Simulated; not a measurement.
## TaRu (P4/mmm), a film clamped to a substrate

Theory: DFT r2SCAN, scalar-relativistic, plane waves, PAW. Cutoff 500 eV, Γ-centred 20×20×18 k-points, Gaussian smearing of 0.15 eV. Spin–orbit coupling is left out, which can shift energies with elements as heavy as these. No spin polarisation. Energies are free energies at this smearing, counted from the undisturbed cell; pressure is positive in compression.

Reference structure (relaxed at this level; with this scan's settings it stands at 0.1 GPa; it needn't be the usual structure):

```
Ta Ru
1.0
     3.04340    0.00000    0.00000
     0.00000    3.04340    0.00000
     0.00000    0.00000    3.39360
Ta Ru
1 1
Direct
  0.50000 0.50000 0.50000
  0.00000 0.00000 0.00000
```

The cell (2 atoms, V0 = 31.43 Å³) is strained by p along both x and y and by q along z, fractional coordinates fixed. τp = (1/V0) ∂E/∂p = (σxx + σyy)(1 + p)(1 + q) and τq = (1/V0) ∂E/∂q = σzz(1 + p)², with tension positive.

| p | q | ΔE (meV/atom) | τp (GPa) | τq (GPa) |
| --- | --- | --- | --- | --- |
| 0.000 | 0.000 | 0.00 | -0.18 | -0.09 |
| -0.050 | 0.000 | 170.15 | -73.00 | -24.50 |
| 0.050 | 0.000 | 130.88 | 49.64 | 18.74 |
| 0.000 | -0.050 | 48.58 | -24.08 | -19.99 |
| 0.000 | 0.050 | 42.96 | 18.48 | 16.79 |

**Question.** Get the second derivatives of the energy density.

**Answer.** Central differences give A = ∂τp/∂p = 1226 GPa (C11 + C22 + 2 C12), C = ∂τq/∂q = 368 GPa (C33) and the cross term B = ∂τq/∂p = 432 GPa (C13 + C23); ∂τp/∂q = 426 GPa must equal B, and any difference shows higher-order terms. Steps this large leave an error of some per cent of A or C in all of these, which can swamp a small B. The ions are clamped.

**Question.** A film of this crystal grows with z along the normal on a substrate that imposes p. How does its thickness respond, and what does the misfit cost?

**Answer.** Count p and q from the stress-free cell. A free surface needs τq = 0, so q = −(B/C) p = -1.18 p. The energy density left is (A − B²/C) p²/2 = M p², with the biaxial modulus M = 359 GPa; a misfit of 1 % costs 3.52 meV/atom, against 6.01 meV/atom if the thickness were held.

In a metal these slopes depend on the k mesh and the smearing.

The film offsets in-plane misfit substantially by changing thickness, but not enough to conserve volume: tension still dilates the cell and compression still densifies it. This coupling reflects the metal's strong resistance to volume change, which probably owes much to well-filled bonding states in the hybridised Ta and Ru d bands. Along both strain directions, compression costs more than equal extension, as expected when shorter contacts increase overlap repulsion, so the linear thickness response is best kept to small misfits.

Holding the fractional coordinates fixed loses nothing here. Both atoms sit on inversion centres that these strains preserve, so no internal relaxation is driven by symmetry-allowed forces. Since the cell is a tetragonally stretched CsCl-type arrangement, in-plane tension with a free surface moves it back towards the cubic shape, while compression takes it further along the Bain path. Equal strain along x and y can't separate C11 from C12, so resistance to an orthorhombic distortion of the film remains untested.

Run times: 12 of the runs behind this (r2SCAN single point; inputs of 2 atoms) took 42 to 98 s of wall time each (median 47 s), on 1 to 2 threads of Arm Neoverse N1 or Intel Xeon at 2.5 GHz (Skylake/Cascade Lake). Launch command of the longest: `dft run input.yaml --threads 1 --pin off --max-ram 2560MiB --backend cpu --events-out ev --progress --plain --runs-dir out`. The hosts were shared with other jobs. The program was a development build.
